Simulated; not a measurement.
# ZrRu: how the settings move a relaxation

How sensitive is a relaxation of ZrRu to its settings? A reference run comes first, then one run with altered input.

Method: reference: DFT, PBEsol, PAW with the program's default frozen-core files, scalar-relativistic; relaxation of cell and atoms.

1 further run of the same task is left out (for a known fault of the program).

### Step 1. The starting structure

Symmetry: Pm-3m, No. 221, cubic system. Conventional cell: a = 3.253 Å, b = 3.253 Å, c = 3.253 Å, α = 90.00°, β = 90.00°, γ = 90.00°. Zr (site symmetry m-3m) has 8 Ru at 2.82 Å as nearest neighbours. Around Ru (site symmetry m-3m) lie 8 Zr at 2.82 Å.

As a file:

```
Zr Ru
1.0
     3.25300    0.00000    0.00000
     0.00000    3.25300    0.00000
     0.00000    0.00000    3.25300
Zr Ru
1 1
Direct
  0.50000 0.50000 0.50000
  0.00000 0.00000 0.00000
```

### Step 2. Baseline

input.yaml reads:

```yaml
crystal:
  lattice:
    - [3.253, 0.0, 0.0]
    - [0.0, 3.253, 0.0]
    - [0.0, 0.0, 3.253]
  atoms:
    - { symbol: Zr, position: [0.5, 0.5, 0.5] }
    - { symbol: Ru, position: [0.0, 0.0, 0.0] }
kpoints:
  mp_grid: { grid: [14, 14, 14] }
scf:
  occupations: { method: fermi_dirac, width: 0.08 }
hamiltonian:
  xc: pbesol
  pseudopotentials: { kind: paw }
relax:
  f_tol: 0.002
  max_steps: 80
  cell: {}
output:
  forces: true
  stress: true
```

Command:

```
$ dft run input.yaml --threads 1 --pin off --max-ram 2048MiB --backend cpu --events-out ev --progress --plain --runs-dir out
```

From the output:

```text
[...]
Basis set: ecut = 420 eV, 691 PW (Γ), exchange–correlation on 48×48×48 points (8 copies of the dense FFT grid, shifted against one another)
[...]
k-points: 120 of 2744
[...]
SCF iter   1: F=—  HF=-9946.413778 eV  |F-HF|=—  |Δ(HF+E_count)|=         —  Δρ=6.36e-3  dr2=1.73e-2  ethr=1.77e-3  ⟨swp⟩=4.9  Hψ=8769  notcnv=0
preconditioner: auto → none  [metal: Δε(μ)=0.020 eV  Ē_g=4.748 eV  σ=0.080 eV  W_gap=0.06  n_scr=6 (ndim 8)  ℏωp=21.9 eV  f_vac=0.000  D(μ)=0.61/eV (n_scr^D=0)  sad-step TF]
SCF iter   2: F=—  HF=-9946.412682 eV  |F-HF|=—  |Δ(HF+E_count)|=   1.10e-3  Δρ=3.50e-3  dr2=5.75e-3  ethr=6.17e-5  ⟨swp⟩=1.7  Hψ=3201  notcnv=0
[...]
relax step   1: F+E_penalty+E_count = -9946.41201020 eV  Δ(F+E_penalty+E_count) = +0.000e0 eV  max|allowed force component| = 6.837e-30 eV/Å  Δτ_max = 0.0000 Å  P = -3.699 GPa  Ω = 34.423 Å³  (6 SCF iters, dr2 threshold 1.00e-7 eV, accepted)
[...]
Basis set: ecut = 420 eV, 619 PW (Γ), exchange–correlation on 48×48×48 points (8 copies of the dense FFT grid, shifted against one another)
[...]
relax step   2: F+E_penalty+E_count = -9946.37222532 eV  Δ(F+E_penalty+E_count) = +3.978e-2 eV  max|allowed force component| = 1.775e-30 eV/Å  Δτ_max = 0.0000 Å  P = +10.307 GPa  Ω = 32.204 Å³  energy of the carried Pulay correction = +5.329e-4 eV  (6 SCF iter
[...]
relax step   3: F+E_penalty+E_count = -9946.41988761 eV  Δ(F+E_penalty+E_count) = -7.877e-3 eV  max|allowed force component| = 2.183e-29 eV/Å  Δτ_max = 0.0000 Å  P = -0.276 GPa  Ω = 33.808 Å³  energy of the carried Pulay correction = +1.443e-4 eV  (7 SCF iters
[...]
relax step   4: F+E_penalty+E_count = -9946.41993982 eV  Δ(F+E_penalty+E_count) = -5.221e-5 eV  max|allowed force component| = 2.235e-30 eV/Å  Δτ_max = 0.0000 Å  P = +0.009 GPa  Ω = 33.759 Å³  energy of the carried Pulay correction = +1.558e-4 eV  (6 SCF iters
[...]
SCF iter   8: F=-9946.419780 eV  HF=-9946.419780 eV  |F-HF|=7.28e-12  |Δ(HF+E_count)|=  1.82e-12  Δρ=1.78e-10  dr2=3.73e-18  ethr=1.00e-12  ⟨swp⟩=1.0  Hψ=2160  notcnv=0
SCF iter   9: F=-9946.419780 eV  HF=-9946.419780 eV  |F-HF|=3.64e-12  |Δ(HF+E_count)|=  5.46e-12  Δρ=6.03e-11  dr2=1.67e-19  ethr=1.00e-12  ⟨swp⟩=2.0  Hψ=5027  notcnv=0
[...]
relax step   5: F+E_penalty+E_count = -9946.41978047 eV  Δ(F+E_penalty+E_count) = +1.594e-4 eV  max|allowed force component| = 2.399e-30 eV/Å  Δτ_max = 0.0000 Å  P = +0.010 GPa  Ω = 33.759 Å³  stress off target by 1.04e-2 GPa  SCF on the basis re-selected at t
[...]
SCF converged after 9 iterations
Free energy (F): -9946.419780 eV
[...]
E sigma→0 (E₀):  -9946.413003 eV
[...]
Fermi energy:    19.186358 eV
[...]
  P = ⅓ Tr σ = 0.0104 GPa (0.104 kbar)
--- Relaxed structure (4 steps of the walk, 3 accepted, 1 SCFs on fresh bases) ---
[...]
```

Run time: 14 s. Hardware: 1 thread of Intel Xeon Platinum 8488C (Sapphire Rapids), shared host; peak memory 0.44 GiB.

### Step 3. Changing settings: occupations.method gaussian, occupations.width 0.15, xc lda

Edit input.yaml of step 2 so:

```diff
@@ -11,5 +11,5 @@
 scf:
-  occupations: { method: fermi_dirac, width: 0.08 }
+  occupations: { method: gaussian, width: 0.15 }
 hamiltonian:
-  xc: pbesol
+  xc: lda
   pseudopotentials: { kind: paw }
```

Command:

```
$ dft run input.yaml --threads 1 --pin off --max-ram 2048MiB --backend cpu --events-out ev --progress --plain --runs-dir out
```

Output, cut to the lines that bear on the results:

```text
[...]
Pseudopotentials: kind: paw
Pseudopotential: Zr, paw, valence charge 12, recommended cutoff 420 eV (normal), Zr.paw
Pseudopotential: Ru, paw, valence charge 16, recommended cutoff 420 eV (normal), Ru.paw
Functional definition: SPW92
[...]
Crystal: 2 atoms, lattice volume = 34.423 Å³
Basis set: ecut = 420 eV, 691 PW (Γ)
Bands: 18, of which v1, the nominal top of the filled ones, is band 14 counted from 1 (13 counted from 0)
Symmetry: 48 space group operations
Space group: Pm-3m (ITA 221), of the structure as read, at distance tolerance 3.3e-5 Å
k-points: 120 of 2744
[...]
SCF iter   1: F=—  HF=-9837.010095 eV  |F-HF|=—  |Δ(HF+E_count)|=         —  Δρ=6.50e-3  dr2=8.51e-3  ethr=1.77e-3  ⟨swp⟩=4.9  Hψ=8805  notcnv=0
[...]
relax step   1: F+E_penalty+E_count = -9837.00986797 eV  Δ(F+E_penalty+E_count) = +0.000e0 eV  max|allowed force component| = 9.466e-30 eV/Å  Δτ_max = 0.0000 Å  P = -7.962 GPa  Ω = 34.423 Å³  (6 SCF iters, dr2 threshold 1.00e-7 eV, accepted)
[...]
relax step   4: F+E_penalty+E_count = -9837.04607203 eV  Δ(F+E_penalty+E_count) = -9.265e-4 eV  max|allowed force component| = 1.052e-30 eV/Å  Δτ_max = 0.0000 Å  P = -0.028 GPa  Ω = 33.032 Å³  energy of the carried Pulay correction = +2.852e-4 eV  (6 SCF iters, dr2 threshold 2.00e-7 eV, accepted)
[...]
relax step   5: F+E_penalty+E_count = -9837.04581117 eV  Δ(F+E_penalty+E_count) = +2.609e-4 eV  max|allowed force component| = 1.578e-30 eV/Å  Δτ_max = 0.0000 Å  P = -0.032 GPa  Ω = 33.032 Å³  stress off target by 3.22e-2 GPa  SCF on the basis re-selected at this cell (its energy is not [...]
SCF converged after 8 iterations
Free energy (F): -9837.045811 eV
[...]
E sigma→0 (E₀):  -9837.042156 eV
Entropy (-TS):   -0.007310 eV (-3.655 meV/atom)
Fermi energy:    19.527547 eV
[...]
--- Forces (eV/Å), atoms counted from 1 ---
  atom   1  Zr     0.00000000    -0.00000000    -0.00000000
  atom   2  Ru     0.00000000     0.00000000    -0.00000000
[...]
--- Stress (GPa, compression-positive) ---
       -0.032183      -0.000000       0.000000
       -0.000000      -0.032183       0.000000
        0.000000       0.000000      -0.032183
  P = ⅓ Tr σ = -0.0322 GPa (-0.322 kbar)
--- Relaxed structure (4 steps of the walk, 3 accepted, 1 SCFs on fresh bases) ---
  F+E_penalty+E_count = -9837.04581117 eV   max|allowed force component| = 1.578e-30 eV/Å   (the final SCF, on the basis selected at the relaxed cell)
  cell:  # Å, volume = 33.0323 Å³
    - [3.208579453119884, -7.3827314534844035e-34, -4.012354050806742e-34]
    - [-7.3827314534844035e-34, 3.208579453119884, 0.0]
    - [-2.0864241064195054e-34, 0.0, 3.208579453119884]
  atoms:
    - { symbol: Zr, position: [0.5, 0.5, 0.5] }
    - { symbol: Ru, position: [2.804499501111188e-48, -5.6089990022223754e-49, -1.1217998004444751e-48] }
```

It took 12 s on 1 thread of Intel Xeon Platinum 8488C (Sapphire Rapids), shared host; peak memory 0.43 GiB.

A change of functional puts the total energy on another scale; the final volume goes from 33.76 to 33.03 Å³. The smearing changed too.

### Step 4. All runs together

| run | ending | energy change | pressure (GPa) | gap (eV) | force (eV/Å) | cycles | time |
| --- | --- | --- | --- | --- | --- | --- | --- |
| reference | converged | - | 0.0 | 0.00 | 0.00 | 34 | 14 s |
| 1: occupations.method gaussian, occupations.width 0.15, xc lda | converged | not comparable | 0.0 | 0.00 | 0.00 | - | 12 s |

**Reading.** A change of functional puts the total energy on another scale; the final volume goes from 33.76 to 33.03 Å³. The smearing changed too.
